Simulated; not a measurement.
Input and command of a calculation (plane waves; scalar-relativistic PAW potentials unless the input names others):

```yaml
crystal:
  lattice:
    - [4.2311192302, 0.0, 0.0]
    - [0.0, 4.2311192302, 0.0]
    - [0.0, 0.0, 7.797193746]
  atoms:
    - { symbol: Pb, position: [0.5, 0.0, 0.1819376211] }
    - { symbol: Pb, position: [0.0, 0.5, 0.8180623789] }
    - { symbol: I, position: [0.5, 0.0, 0.6444803007] }
    - { symbol: I, position: [0.0, 0.5, 0.3555196993] }
    - { symbol: F, position: [0.0, 0.0, 0.0] }
    - { symbol: F, position: [0.5, 0.5, 0.0] }
basis:
  ecutwfc: "500 eV"
kpoints:
  mp_grid: { grid: [6, 6, 4] }
hamiltonian:
  xc: pbe
  dispersion: d3bj
scf:
  occupations: { method: gaussian, width: 0.02 }
  n_extra_bands: 8
output:
  forces: true
  eigenvalues: true
  stress: true
```

```bash
dft run input.yaml --threads 1 --pin off --max-ram 2560MiB --backend cpu --events-out ev --progress --plain --runs-dir out
```

Abridged log:
```
Basis set: ecut = 500 eV, 3541 PW (Γ), exchange–correlation on 64×64×120 points (8 copies of the dense FFT grid, shifted against one another)
Bands: 46, of which v1, the nominal top of the filled ones, is band 38 counted from 1 (37 counted from 0)
Symmetry: 16 space group operations
k-points: 30 of 144
SCF iter   1: F=—  HF=-40460.131841 eV  |F-HF|=—  |Δ(HF+E_count)|=         —  Δρ=1.37e-3  dr2=1.85e-3  ethr=1.77e-3  ⟨swp⟩=9.4  Hψ=6688  notcnv=0
SCF iter   2: F=—  HF=-40460.132017 eV  |F-HF|=—  |Δ(HF+E_count)|=   1.76e-4  Δρ=7.41e-4  dr2=5.44e-4  ethr=2.43e-6  ⟨swp⟩=2.2  Hψ=2905  notcnv=0  defer=51
SCF iter   3: F=—  HF=-40460.132455 eV  |F-HF|=—  |Δ(HF+E_count)|=   4.38e-4  Δρ=1.91e-4  dr2=4.05e-5  ethr=7.16e-7  ⟨swp⟩=2.2  Hψ=2489  notcnv=0  defer=51
SCF iter   4: F=—  HF=-40460.132316 eV  |F-HF|=—  |Δ(HF+E_count)|=   1.39e-4  Δρ=5.36e-5  dr2=3.23e-6  ethr=5.33e-8  ⟨swp⟩=2.0  Hψ=2469  notcnv=0  defer=51
SCF iter   5: F=—  HF=-40460.132317 eV  |F-HF|=—  |Δ(HF+E_count)|=   1.21e-6  Δρ=9.40e-6  dr2=1.12e-7  ethr=4.25e-9  ⟨swp⟩=2.0  Hψ=2469  notcnv=0  defer=51
SCF iter   6: F=-40460.132317 eV  HF=-40460.132317 eV  |F-HF|=6.39e-9  |Δ(HF+E_count)|=   4.83e-8  Δρ=3.55e-6  dr2=1.56e-8  ethr=1.32e-10  ⟨swp⟩=11.5  Hψ=6290  notcnv=0
SCF 1 converged in 6 iterations: F = -40460.132317 eV  dr2 = 1.56e-8
SCF converged after 6 iterations
Free energy (F): -40460.132317 eV
Harris-Foulkes:  -40460.132317 eV  (|F-HF|=6.39e-9)
Internal energy: -40460.132317 eV  (E = F + TS)
E sigma→0 (E₀):  -40460.132317 eV
Fermi energy:    9.523314 eV
  E_disp       = -1.770567  (pairwise vdW)
--- Forces (eV/Å), atoms counted from 1 ---
  atom   1  Pb     0.00000000     0.00000000     0.00321764
  atom   2  Pb     0.00000000     0.00000000    -0.00321764
  atom   3  I      0.00000000     0.00000000     0.00300967
  atom   4  I      0.00000000     0.00000000    -0.00300967
  atom   5  F      0.00000000     0.00000000     0.00000000
  atom   6  F      0.00000000     0.00000000     0.00000000
--- Stress (GPa, compression-positive) ---
        4.230603       0.000000       0.000000
        0.000000       4.230603       0.000000
        0.000000       0.000000       4.155077
  P = ⅓ Tr σ = 4.2054 GPa (42.054 kbar)
```

Apart from outputs and the relaxation, which only the reference makes, the input differs from a reference run on usual settings in basis.ecutwfc: 420 → "500 eV"; scf.n_extra_bands: not typed → 8. The reference, at the same geometry, ended its own course with pressure 4.20 GPa, largest force 0.003 eV/Å, gap on the mesh 1.59 eV. This run converged in 6 SCF iterations with an energy at zero smearing 1.94 meV/atom below the reference's, pressure 4.21 GPa, largest force 0.003 eV/Å, gap on the mesh 1.59 eV.

The run took 11 s on 1 thread of Arm Neoverse V2, on a shared host, peak memory 0.5 GiB.